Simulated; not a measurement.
**How far is PAW off for ZnPt?**

```xyz
2
Lattice="2.8640 0.0000 0.0000 0.0000 2.8640 0.0000 0.0000 0.0000 3.5100" Properties=species:S:1:pos:R:3 pbc="T T T"
Zn    1.4320    1.4320    1.7550
Pt    0.0000    0.0000    0.0000
```

Atoms are numbered in the order listed.

The cell is COD entry 1522602, as deposited and not checked against the literature; nothing was relaxed.

Spin–orbit coupling is left out, though it moves levels of the heavy atoms by tenths of an eV or more.

Methods: DFT, r2SCAN, PAW with the program's default frozen-core files, scalar-relativistic; DFT, r2SCAN, all-electron LAPW, scalar-relativistic.

For PAW: a Γ-centred 11×11×9 k mesh, Fermi–Dirac smearing of 0.05 eV, cutoff 500 eV, no spin polarisation; the PAW files were made with PBE, and the program remakes their frozen cores for this functional. LAPW targets a basis error of 0.25 meV/atom. The runs share mesh, smearing and spin set-up. Plane-wave (PAW) pressures include the program's estimate of the Pulay term.

Stress and pressure are positive in compression.

Levels count from the Fermi level.

```tsv
quantity	PAW	LAPW
pressure (GPa)	-3.25	-3.24
stress xx (GPa)	-3.03	-3.04
stress zz (GPa)	-3.68	-3.65
highest filled level at R (eV)	-1.189	-1.195
lowest empty level at R (eV)	3.295	3.294
highest filled level at X (eV)	-1.677	-1.673
lowest empty level at X (eV)	1.298	1.301
highest filled level at A (eV)	-1.349	-1.345
lowest empty level at A (eV)	0.272	0.276
```

Timing: of two timed runs behind this (inputs of 2 atoms), the shorter took 15 s of wall time and the longer 84 s, on one thread of Arm Neoverse V1. Launch command: `dft run input.yaml --threads 1 --pin off --max-ram 2048MiB --backend cpu --events-out ev --progress --plain --runs-dir out`. The hosts were shared with other jobs. The program was a development build.
